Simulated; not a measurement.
Input for the program (plane-wave DFT, PAW):

```yaml
crystal:
  lattice:
    - [2.3751351382, 1.3712849114, 2.659910906]
    - [-2.3751351382, 1.3712849114, 2.659910906]
    - [0.0, -2.7425698228, 2.659910906]
  atoms:
    - { symbol: Ca, position: [0.0, 0.0, 0.0] }
    - { symbol: Zn, position: [0.5, 0.5, 0.5] }
basis:
  ecutwfc: 420
kpoints:
  mp_grid: { grid: [12, 12, 12] }
hamiltonian:
  xc: pbesol
scf:
  occupations: { method: gaussian, width: 0.1 }
output:
  forces: true
  stress: true
  eigenvalues: true
  populations: true
```

It can be run as
```bash
dft run input.yaml --threads 1 --pin off --backend cpu --events-out ev --progress --plain --runs-dir out  # memory cap (--max-ram) not shown
```

Theory: DFT PBEsol, scalar-relativistic, plane waves, PAW.

Part of what the program printed, abridged (final results; tables in files aren't shown):

```
SCF 1 converged in 7 iterations: F = -5074.721536 eV  dr2 = 3.12e-8
SCF converged after 7 iterations
Free energy (F): -5074.721536 eV
Harris-Foulkes:  -5074.721536 eV  (|F-HF|=3.61e-8)
Internal energy: -5074.713296 eV  (E = F + TS)
E sigma→0 (E₀):  -5074.717416 eV
Entropy (-TS):   -0.008240 eV (-4.120 meV/atom)
Fermi energy:    7.006543 eV
--- Per-component energies (eV) ---
  E_band       = -143.063298
  E_kinetic    = 407.988035
  E_local      = -2593.822288  (includes V_loc(G=0)·N_el)
  E_nonlocal   = 675.725688
  E_hartree    = 1021.508837
  E_xc         = -270.890871
  E_vxc        = -221.817797  (∫ρ·V_xc dr)
  E_paw        = -2623.566114  (= ΣΔE_a)
  E_vpaw       = -454.160505  (= ΣTr[D̂ρ^β])
  E_aug_tail   = -0.000367  (compensation charges beyond the density's cutoff)
  E_ewald      = -1692.572365
  E_core_change = 0.916149  (= ΣΔE_core)
  E_smearing   = -0.008240  (= −TS)
--- Forces (eV/Å), atoms counted from 1 ---
  atom   1  Ca     0.00000000     0.00000000     0.00000000
  atom   2  Zn     0.00000000     0.00000000     0.00000000
--- Stress (GPa, compression-positive) ---
        1.455039       0.000000       0.000000
        0.000000       1.455039       0.000000
        0.000000       0.000000      -3.264282
  P = ⅓ Tr σ = -0.1181 GPa (-1.181 kbar)
--- Band table (eV; the first three rows and the last of 189) ---
  k-point 0: bands = ["-34.1137", "-15.1760", "-15.1760", "-15.1644", "-0.2087", "-0.2087", "-0.1556", "-0.1556", "-0.0444", "0.6001", "8.6718", "8.6718", "10.8469", "10.8933", "10.8933"]
  k-point 1: bands = ["-34.1132", "-15.1818", "-15.1756", "-15.1663", "-0.2062", "-0.2040", "-0.1551", "-0.1522", "-0.0448", "0.6842", "8.4813", "8.6624", "10.3612", "10.6220", "10.7161"]
  k-point 2: bands = ["-34.1118", "-15.2018", "-15.1745", "-15.1673", "-0.1994", "-0.1931", "-0.1540", "-0.1421", "-0.0463", "0.9350", "7.8366", "8.6006", "9.9342", "10.4091", "10.5202"]
  k-point 188: bands = ["-34.0933", "-15.2992", "-15.2321", "-15.2321", "-0.1920", "-0.1920", "-0.1387", "-0.0223", "-0.0223", "5.1485", "5.5449", "6.8357", "6.8357", "10.7592", "11.8430"]
--- Löwdin populations: 2 sites ---
  site symbol q [e]
     0     Ca      9.2948
     1     Zn     11.6641
  spilling = 0.047323 (of n_electrons = 22.000000)
```

The run converged.

Time and hardware: the PBEsol single point behind this (2 atoms in its input) took 8.8 s of wall time on one thread (processor not recorded). The program was a development build.
